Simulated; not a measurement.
E(M) for GdGa2 (P6/mmm)

The source of the geometry is a structure as deposited in COD; atoms and cell stay fixed.

The runs share PBE, 7×7×6 k mesh, Fermi–Dirac smearing of 0.03 eV. PAW means the program on its default frozen-core files; LAPW is all-electron LAPW. Site moments are integrated in spheres about the atoms, whose radii differ between the methods.

Input of the first run:

```yaml
crystal:
  lattice:
    - [4.223, 0.0, 0.0]
    - [-2.1115, 3.6572252802, 0.0]
    - [0.0, 0.0, 4.137]
  atoms:
    - { symbol: Gd, position: [0.0, 0.0, 0.0], spin: 7.0 }
    - { symbol: Ga, position: [0.3333333333, 0.6666666667, 0.5] }
    - { symbol: Ga, position: [0.6666666667, 0.3333333333, 0.5] }
magnetization:
  spin_polarized: true
kpoints:
  mp_grid: { grid: [7, 7, 6] }
scf:
  occupations: { method: fermi_dirac, width: 0.03 }
hamiltonian:
  xc: pbe
  pseudopotentials: { kind: paw }
output:
  forces: true
  stress: true
  eigenvalues: true
  populations: true
  dos: { projected: true, de: 0.1, e_range: [-8, 5] }
  write_density: true
  write_potential: true
  elf: true
  volumetric_format: npy
```

Command: `dft run input.yaml --threads 2 --pin off --max-ram 6144MiB --backend cpu --events-out ev --progress --plain --runs-dir out`

The input for «total moment held at 8.64 μB» by PAW differs from it in these lines, output keys apart:

```diff
-    - { symbol: Gd, position: [0.0, 0.0, 0.0], spin: 7.0 }
+    - { symbol: Gd, position: [0.0, 0.0, 0.0], spin: 8.64 }
+  initial_magnetization: 8.64
+  spin_locking: { lock_magnetization: hard }
```

The input for «total moment held at 6.12 μB» by LAPW differs from it in these lines, output keys apart:

```diff
-    - { symbol: Gd, position: [0.0, 0.0, 0.0], spin: 7.0 }
+    - { symbol: Gd, position: [0.0, 0.0, 0.0], spin: 6.12 }
+  initial_magnetization: 6.12
+  spin_locking: { lock_magnetization: hard }
-  pseudopotentials: { kind: paw }
+  pseudopotentials: { kind: all_electron, lapw: { basis_error: 0.001 } }
```

Each run fixes M = N↑ − N↓ with two Fermi levels; the holding field B = (E_F↑ − E_F↓)/2μB is the slope of the free energy against M over μB. Energies count from each method's free run. The held moment starts on the atoms that carry the free run's moments.

The free PAW run: Site moments (μB): Gd1 7.05, Ga2 -0.01, Ga3 -0.01. Cell moment 7.20 μB.

```
M (μB/cell)  ΔF PAW (meV/cell)  ΔF LAPW (meV/cell)  B, PAW (T)  largest site moment, PAW (μB)  pressure, PAW (GPa)
       6.12             +273.5              +272.3       -9326                           6.67                  2.0
       7.92             +184.6              +185.4       +8075                           7.29                  1.6
       8.64             +756.0                   –      +16973                           7.49                  3.6
       9.72            +2024.6                   –      +24484                           7.75                  7.4
```

Check μB·B = dF/dM between M = 8.64 and 9.72 μB with the PAW numbers.

ΔF/ΔM = +1268.6 meV / 1.08 = +1174.6 meV per μB, which is +20293 T with μB = 0.05788 meV/T. The mean of the two holding fields is +20728 T. The slope equals the mean of B over the step, so the two agree where B(M) is nearly straight between its ends, and here they lie within a tenth of each other.

Separate runs put a uniform field on the spins (g = 2):

| field (T) | M PAW (μB/cell) | M LAPW (μB/cell) |
| --- | --- | --- |
| 500 | 7.235 | 7.235 |
| 1000 | 7.256 | – |

Without U a semilocal functional puts the f levels too near the Fermi level, which can change moments and the order of magnetic states; site and cell moments are spin moments. Spin–orbit coupling is left out although heavy atoms are present. With open f shells a run can end in a state that isn't the lowest. These are results for the start and cell typed. The real compound can order otherwise, in a larger cell, or not at all, since semilocal functionals without spin fluctuations often overstate magnetism; near a collapse of the moment, mesh and smearing move it by tens of per cent. Left out because they would open the f shell, whose fillings are many: PAW, total moment held at 0 μB; PAW, total moment held at 1.8 μB; LAPW, total moment held at 1.8 μB; PAW, total moment held at 3.6 μB; and 1 more. Left out because it may lie on a higher state: PAW, no spin polarisation.

Time and hardware: 11 timed runs behind this (inputs of 3 atoms) took 8 to 56 s of wall time each (median 9.1 s), on 2 threads of Arm Neoverse V1. The hosts were shared, and the program was a development build.
